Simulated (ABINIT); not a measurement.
# WC (Fm-3m) in ABINIT: equation of state

How stiff is WC in PBEsol, and what volume does it want? The cell is scaled to several volumes.

Program: ABINIT 10.8.3 (patched build). These are calculated values, not measurements. Logs are shortened: lines on timing, memory, paths and dates and some standing lists are left out, and cuts for length are marked. The log counts tension as positive stress, the text compression.

### Step 1. Starting point

Symmetry: Fm-3m, No. 225, cubic system. The conventional cell has a = 4.385 Å, b = 4.385 Å, c = 4.385 Å, α = 90.00°, β = 90.00°, γ = 90.00°. W (site symmetry m-3m) is surrounded by 6 C at 2.19 Å. C (site symmetry m-3m) has 6 W at 2.19 Å as nearest neighbours.

Measurements of this composition are mostly on another form, of space group No. 187.

### Step 2. Equation of state, PBEsol

The input, run.abi:

```
# Datasets: one volume each
ndtset 7
getwfk -1
scalecart1 3*0.9795861087
scalecart2 3*0.9864848297
scalecart3 3*0.9932883884
scalecart4 3*1.0000000000
scalecart5 3*1.0066227096
scalecart6 3*1.0131594038
scalecart7 3*1.0196128224

# Pseudopotentials
pp_dirpath "./"
pseudos "W.upf, C.upf"

# Structure
acell 3*1.0
rprim
     0.0000000000     4.1435722378     4.1435722378
     4.1435722378     0.0000000000     4.1435722378
     4.1435722378     4.1435722378     0.0000000000
ntypat 2
znucl 74 6
natom 2
typat 1 2
xred
     0.0000000000     0.0000000000     0.0000000000
     0.5000000000     0.5000000000     0.5000000000

# Plane-wave basis
ecut 41.0

# k points
kptopt 1
ngkpt 10 10 10
nshiftk 1
shiftk 0.0 0.0 0.0

# Exchange and correlation
ixc -116133

# Bands and occupations
nband 13
occopt 3
tsmear 0.05 eV

# SCF cycle
nstep 100
tolvrs 1.0e-10

# Output
iomode 3
prtwf 1
prtden 0
prteig 0
prtebands 0
```

Potentials or basis: PseudoDojo NC SR PBEsol v0.4.1 standard.

On the command line:

```sh
$ abinit run.abi > log 2>&1
```

run.abo:

```text
.Version 10.8.3 of ABINIT
 DATASET    1 : space group Fm -3 m (#225); Bravais cF (face-center cubic)
================================================================================
 Values of the parameters that define the memory need for DATASET  1.
     intxc =       0    ionmov =       0      iscf =       7    lmnmax =       8
     lnmax =       8     mgfft =      36  mpssoang =       4    mqgrid =    3001
     natom =       2  nloc_mem =       1    nspden =       1   nspinor =       1
    nsppol =       1      nsym =      48    n1xccc =    2501    ntypat =       2
    occopt =       3   xclevel =       2
       mpw =        1701          nfft =       46656          nkpt =          47
================================================================================
================================================================================
[... 61 lines left out ...]
 DATASET    7 : space group Fm -3 m (#225); Bravais cF (face-center cubic)
================================================================================
 Values of the parameters that define the memory need for DATASET  7.
     intxc =       0    ionmov =       0      iscf =       7    lmnmax =       8
     lnmax =       8     mgfft =      36  mpssoang =       4    mqgrid =    3001
     natom =       2  nloc_mem =       1    nspden =       1   nspinor =       1
    nsppol =       1      nsym =      48    n1xccc =    2501    ntypat =       2
    occopt =       3   xclevel =       2
       mpw =        1916          nfft =       46656          nkpt =          47
================================================================================
================================================================================

--------------------------------------------------------------------------------
------------- Echo of variables that govern the present computation ------------
--------------------------------------------------------------------------------
 -outvars: echo values of preprocessed input variables --------
            acell      1.0000000000E+00  1.0000000000E+00  1.0000000000E+00 Bohr
              amu      1.83850000E+02  1.20110000E+01
             ecut      4.10000000E+01 Hartree
           getwfk          -1
              ixc     -116133
           jdtset        1    2    3    4    5    6    7
         kptrlatt       10    0    0      0   10    0      0    0   10
          kptrlen1     5.74027277E+01
          kptrlen2     5.78069856E+01
          kptrlen3     5.82056671E+01
          kptrlen4     5.85989606E+01
          kptrlen5     5.89870445E+01
          kptrlen6     5.93700879E+01
          kptrlen7     5.97482516E+01
            natom           2
            nband          13
           ndtset           7
            ngfft          36      36      36
             nkpt          47
            nstep         100
             nsym          48
           ntypat           2
           occopt           3
           prtden           0
        prtebands           0
           prteig           0
            rprim1     0.0000000000E+00  4.0589858045E+00  4.0589858045E+00
                       4.0589858045E+00  0.0000000000E+00  4.0589858045E+00
                       4.0589858045E+00  4.0589858045E+00  0.0000000000E+00
            rprim2     0.0000000000E+00  4.0875711534E+00  4.0875711534E+00
                       4.0875711534E+00  0.0000000000E+00  4.0875711534E+00
                       4.0875711534E+00  4.0875711534E+00  0.0000000000E+00
            rprim3     0.0000000000E+00  4.1157621903E+00  4.1157621903E+00
                       4.1157621903E+00  0.0000000000E+00  4.1157621903E+00
                       4.1157621903E+00  4.1157621903E+00  0.0000000000E+00
            rprim4     0.0000000000E+00  4.1435722378E+00  4.1435722378E+00
                       4.1435722378E+00  0.0000000000E+00  4.1435722378E+00
                       4.1435722378E+00  4.1435722378E+00  0.0000000000E+00
            rprim5     0.0000000000E+00  4.1710139134E+00  4.1710139134E+00
                       4.1710139134E+00  0.0000000000E+00  4.1710139134E+00
                       4.1710139134E+00  4.1710139134E+00  0.0000000000E+00
            rprim6     0.0000000000E+00  4.1980991781E+00  4.1980991781E+00
                       4.1980991781E+00  0.0000000000E+00  4.1980991781E+00
                       4.1980991781E+00  4.1980991781E+00  0.0000000000E+00
            rprim7     0.0000000000E+00  4.2248393842E+00  4.2248393842E+00
                       4.2248393842E+00  0.0000000000E+00  4.2248393842E+00
                       4.2248393842E+00  4.2248393842E+00  0.0000000000E+00
          spgroup         225
           tolvrs      1.00000000E-10
           tsmear      1.83746611E-03 Hartree
            typat      1  2
           xangst1     0.0000000000E+00  0.0000000000E+00  0.0000000000E+00
                       2.1479227857E+00  2.1479227857E+00  2.1479227857E+00
           xangst2     0.0000000000E+00  0.0000000000E+00  0.0000000000E+00
                       2.1630495008E+00  2.1630495008E+00  2.1630495008E+00
           xangst3     0.0000000000E+00  0.0000000000E+00  0.0000000000E+00
                       2.1779675551E+00  2.1779675551E+00  2.1779675551E+00
           xangst4     0.0000000000E+00  0.0000000000E+00  0.0000000000E+00
                       2.1926839985E+00  2.1926839985E+00  2.1926839985E+00
           xangst5     0.0000000000E+00  0.0000000000E+00  0.0000000000E+00
                       2.2072055079E+00  2.2072055079E+00  2.2072055079E+00
           xangst6     0.0000000000E+00  0.0000000000E+00  0.0000000000E+00
                       2.2215384126E+00  2.2215384126E+00  2.2215384126E+00
           xangst7     0.0000000000E+00  0.0000000000E+00  0.0000000000E+00
                       2.2356887203E+00  2.2356887203E+00  2.2356887203E+00
            xcart1     0.0000000000E+00  0.0000000000E+00  0.0000000000E+00
                       4.0589858045E+00  4.0589858045E+00  4.0589858045E+00
            xcart2     0.0000000000E+00  0.0000000000E+00  0.0000000000E+00
                       4.0875711534E+00  4.0875711534E+00  4.0875711534E+00
            xcart3     0.0000000000E+00  0.0000000000E+00  0.0000000000E+00
                       4.1157621903E+00  4.1157621903E+00  4.1157621903E+00
            xcart4     0.0000000000E+00  0.0000000000E+00  0.0000000000E+00
                       4.1435722378E+00  4.1435722378E+00  4.1435722378E+00
            xcart5     0.0000000000E+00  0.0000000000E+00  0.0000000000E+00
                       4.1710139134E+00  4.1710139134E+00  4.1710139134E+00
            xcart6     0.0000000000E+00  0.0000000000E+00  0.0000000000E+00
                       4.1980991781E+00  4.1980991781E+00  4.1980991781E+00
            xcart7     0.0000000000E+00  0.0000000000E+00  0.0000000000E+00
                       4.2248393842E+00  4.2248393842E+00  4.2248393842E+00
             xred      0.0000000000E+00  0.0000000000E+00  0.0000000000E+00
                       5.0000000000E-01  5.0000000000E-01  5.0000000000E-01
            znucl       74.00000    6.00000

================================================================================

 chkinp: Checking input parameters for consistency, jdtset=   1.

 chkinp: Checking input parameters for consistency, jdtset=   2.

 chkinp: Checking input parameters for consistency, jdtset=   3.

 chkinp: Checking input parameters for consistency, jdtset=   4.
[... 18 lines left out ...]
 Real(R)+Recip(G) space primitive vectors, cartesian coordinates (Bohr,Bohr^-1):
 R(1)=  0.0000000  4.0589858  4.0589858  G(1)= -0.1231835  0.1231835  0.1231835
 R(2)=  4.0589858  0.0000000  4.0589858  G(2)=  0.1231835 -0.1231835  0.1231835
 R(3)=  4.0589858  4.0589858  0.0000000  G(3)=  0.1231835  0.1231835 -0.1231835
 Unit cell volume ucvol=  1.3374655E+02 bohr^3
 Angles (23,13,12)=  6.00000000E+01  6.00000000E+01  6.00000000E+01 degrees

 getcut: wavevector=  0.0000  0.0000  0.0000  ngfft=  36  36  36
         ecut(hartree)=     41.000   => boxcut(ratio)=   2.17577

--- Pseudopotential description ------------------------------------------------
- pspini: atom type   1  psp file is ./W.upf
12 -116133 3 -1 1396                          pspcod,pspxc,lmax,lloc,mmax
     nproj     2     2     2     2

- pspini: atom type   2  psp file is ./C.upf
12 -116133 1 -1 1248                          pspcod,pspxc,lmax,lloc,mmax
     nproj     2     2     0     0

   2.85529726E+02                                ecore*ucvol(ha*bohr**3)
--------------------------------------------------------------------------------

================================================================================

--- !BeginCycle
iteration_state: {dtset: 1, }
solver: {iscf: 7, nstep: 100, nline: 4, wfoptalg: 0, }
tolerances: {tolvrs: 1.00E-10, }
...

     iter   Etot(hartree)      deltaE(h)  residm     vres2
 ETOT  1  -81.639495782745    -8.164E+01 2.645E-01 9.087E+02
 ETOT  2  -81.557239149490     8.226E-02 8.778E-02 1.538E+03
 ETOT  3  -81.819985778349    -2.627E-01 1.052E-02 7.478E-01
 ETOT  4  -81.820152271205    -1.665E-04 8.095E-03 2.090E-01
 ETOT  5  -81.820161841779    -9.571E-06 1.901E-03 1.169E-01
 ETOT  6  -81.820181036194    -1.919E-05 2.712E-03 1.220E-02
 ETOT  7  -81.820183288042    -2.252E-06 7.553E-04 6.006E-05
 ETOT  8  -81.820183299178    -1.114E-08 5.117E-04 1.046E-07
 ETOT  9  -81.820183299189    -1.056E-11 1.655E-04 1.118E-08
 ETOT 10  -81.820183299193    -4.064E-12 1.502E-04 2.240E-11
[... 981 lines left out ...]
 Cartesian components of stress tensor (hartree/bohr^3)
  sigma(1 1)=  9.37919220E-04  sigma(3 2)=  0.00000000E+00
  sigma(2 2)=  9.37919220E-04  sigma(3 1)=  0.00000000E+00
  sigma(3 3)=  9.37919220E-04  sigma(2 1)=  0.00000000E+00

-Cartesian components of stress tensor (GPa)         [Pressure= -2.7595E+01 GPa]
- sigma(1 1)=  2.75945361E+01  sigma(3 2)=  0.00000000E+00
- sigma(2 2)=  2.75945361E+01  sigma(3 1)=  0.00000000E+00
- sigma(3 3)=  2.75945361E+01  sigma(2 1)=  0.00000000E+00

== END DATASET(S) ==============================================================
================================================================================

 -outvars: echo values of variables after computation  --------
            acell      1.0000000000E+00  1.0000000000E+00  1.0000000000E+00 Bohr
           etotal1    -8.1820183299E+01
           etotal2    -8.1821173151E+01
           etotal3    -8.1821328423E+01
           etotal4    -8.1820735089E+01
           etotal5    -8.1819469557E+01
           etotal6    -8.1817601983E+01
           etotal7    -8.1815194973E+01
            fcart1    -0.0000000000E+00 -0.0000000000E+00 -0.0000000000E+00
                      -0.0000000000E+00 -0.0000000000E+00 -0.0000000000E+00
            fcart2    -0.0000000000E+00 -0.0000000000E+00 -0.0000000000E+00
                      -0.0000000000E+00 -0.0000000000E+00 -0.0000000000E+00
            fcart3    -0.0000000000E+00 -0.0000000000E+00 -0.0000000000E+00
                      -0.0000000000E+00 -0.0000000000E+00 -0.0000000000E+00
            fcart4    -0.0000000000E+00 -0.0000000000E+00 -0.0000000000E+00
                      -0.0000000000E+00 -0.0000000000E+00 -0.0000000000E+00
            fcart5    -0.0000000000E+00 -0.0000000000E+00 -0.0000000000E+00
                      -0.0000000000E+00 -0.0000000000E+00 -0.0000000000E+00
            fcart6    -0.0000000000E+00 -0.0000000000E+00 -0.0000000000E+00
                      -0.0000000000E+00 -0.0000000000E+00 -0.0000000000E+00
            fcart7    -0.0000000000E+00 -0.0000000000E+00 -0.0000000000E+00
                      -0.0000000000E+00 -0.0000000000E+00 -0.0000000000E+00
            rprim1     0.0000000000E+00  4.0589858045E+00  4.0589858045E+00
[... 30 lines left out ...]
           strten6     7.5861174921E-04  7.5861174921E-04  7.5861174921E-04
                       0.0000000000E+00  0.0000000000E+00  0.0000000000E+00
           strten7     9.3791921980E-04  9.3791921980E-04  9.3791921980E-04
                       0.0000000000E+00  0.0000000000E+00  0.0000000000E+00
           xangst1     0.0000000000E+00  0.0000000000E+00  0.0000000000E+00
                       2.1479227857E+00  2.1479227857E+00  2.1479227857E+00
           xangst2     0.0000000000E+00  0.0000000000E+00  0.0000000000E+00
                       2.1630495008E+00  2.1630495008E+00  2.1630495008E+00
           xangst3     0.0000000000E+00  0.0000000000E+00  0.0000000000E+00
                       2.1779675551E+00  2.1779675551E+00  2.1779675551E+00
           xangst4     0.0000000000E+00  0.0000000000E+00  0.0000000000E+00
                       2.1926839985E+00  2.1926839985E+00  2.1926839985E+00
           xangst5     0.0000000000E+00  0.0000000000E+00  0.0000000000E+00
                       2.2072055079E+00  2.2072055079E+00  2.2072055079E+00
           xangst6     0.0000000000E+00  0.0000000000E+00  0.0000000000E+00
                       2.2215384126E+00  2.2215384126E+00  2.2215384126E+00
           xangst7     0.0000000000E+00  0.0000000000E+00  0.0000000000E+00
                       2.2356887203E+00  2.2356887203E+00  2.2356887203E+00
             xred      0.0000000000E+00  0.0000000000E+00  0.0000000000E+00
                       5.0000000000E-01  5.0000000000E-01  5.0000000000E-01
 Calculation completed.
```

Wall time 3.2 min (1 thread of Arm Neoverse V2, shared host); peak memory 0.11 GiB.

Results:

| Quantity | Value |
| --- | --- |
| Equilibrium volume | 10.27 Å³/atom |
| Bulk modulus | 389 GPa |
| Pressure derivative of the bulk modulus | 4.3 |

Energy against volume, from the lowest point:
```
volume (Å³/atom)  energy (meV/atom)
           9.910              15.58
          10.120               2.11
          10.331               0.00
          10.542               8.07
          10.753              25.29
          10.964              50.70
          11.175              83.45
```

Caveat: pressures at fixed basis lie under the slope of the energies. The run has no spin-orbit coupling, so splittings on W are missing.
